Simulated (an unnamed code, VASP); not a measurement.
# One calculation of BaO, two programs

The input INCAR:

```
ALGO     = Fast           # electronic algorithm
EDIFF    = 1E-7           # SCF threshold, eV
EDIFFG   = -0.005         # ionic threshold
ENCUT    = 600            # plane-wave cutoff, eV
GGA      = CA             # functional
IBRION   = 2              # ionic algorithm
ISIF     = 3              # what is computed and relaxed
ISMEAR   = 0              # smearing method
LASPH    = T              # aspherical terms in the spheres
LCHARG   = F              # write CHGCAR
LREAL    = F              # projectors in reciprocal space
LWAVE    = F              # write WAVECAR
NELM     = 100            # most SCF steps
NSW      = 100            # ionic steps
PREC     = Accurate       # precision mode
SIGMA    = 0.02           # smearing width, eV
```

KPOINTS

```
k-points
0
Gamma
  9 9 6
```

File POSCAR:

```
BaO
1.0
    4.4481736484      0.0000000000      0.0000000000
   -2.2240868242      3.8522313800      0.0000000000
    0.0000000000      0.0000000000      5.4599519773
Ba O
2 2
Direct
    0.6666666667      0.3333333333      0.4375743965
    0.3333333333      0.6666666667      0.9375743965
    0.6666666667      0.3333333333      0.9374256035
    0.3333333333      0.6666666667      0.4374256035
```

Input for the unnamed code:

```yaml
crystal:
  lattice:
    - [4.4481736484, 0.0, 0.0]
    - [-2.2240868242, 3.85223138, 0.0]
    - [0.0, 0.0, 5.4599519773]
  atoms:
    - { symbol: Ba, position: [0.6666666667, 0.3333333333, 0.4375743965] }
    - { symbol: Ba, position: [0.3333333333, 0.6666666667, 0.9375743965] }
    - { symbol: O, position: [0.6666666667, 0.3333333333, 0.9374256035] }
    - { symbol: O, position: [0.3333333333, 0.6666666667, 0.4374256035] }
basis:
  ecutwfc: 520.0
kpoints:
  mp_grid: { grid: [9, 9, 6] }
hamiltonian:
  xc: lda
scf:
  occupations: { method: gaussian, width: 0.02 }
output:
  forces: true
  stress: true
  eigenvalues: true
  write_density: true
  write_potential: true
  elf: true
  volumetric_format: npy
relax:
  adjacent_minimum: "off"
  f_tol: 0.005
  max_steps: 80
  cell: { stress_tol: 0.05 }
```

The cell comes from a database or a generator and needn't be the stable form of this composition.

Alike in both runs: task relaxation of cell and atoms; functional LDA; k mesh 9 × 9 × 6; occupations gaussian, width 0.02 eV; no spin polarisation.

|  | VASP | unnamed code |
| --- | --- | --- |
| version | VASP 6.6.1 | unnamed code |
| potentials or method | VASP PAW LDA potentials, release 64 (Ba_sv, O) | scalar-relativistic, plane waves, PAW |
| plane-wave cutoff (eV) | 600 | 520 |
| valence electrons in the cell | 32 | 32 |

The unnamed code gave:

```
gap on the k mesh at the Fermi level, each at its own relaxed structure (eV) : 2.01
relaxed volume (Å³/atom)                                                     : 23.39
relaxed cell length with the largest relative difference (Å)                 : 4.448
energy change over the relaxation (meV/atom)                                 : 0
```

Task: What did VASP give for the same quantities?

Result: gap on the k mesh at the Fermi level, each at its own relaxed structure (eV): 2.03; relaxed volume (Å³/atom): 24.01; relaxed cell length with the largest relative difference (Å): 4.492; energy change over the relaxation (meV/atom): -4.

Caveats: spin-orbit coupling is left out, which moves the levels of the heavy elements; an odd mesh through Γ misses points on the zone boundary, where band edges often lie.

Run times:

- unnamed code: 31 s of wall time on 1 thread of an Arm Neoverse V1, started by `dft run input.yaml --threads 1 --pin off --max-ram 2048MiB --backend cpu --events-out ev --progress --plain --runs-dir out`.

Each run was timed once on a shared host, so it is rough. The unnamed code's time covers its whole relaxation, of 2 steps. The unnamed code was a development build. These times show the scale of the cost.
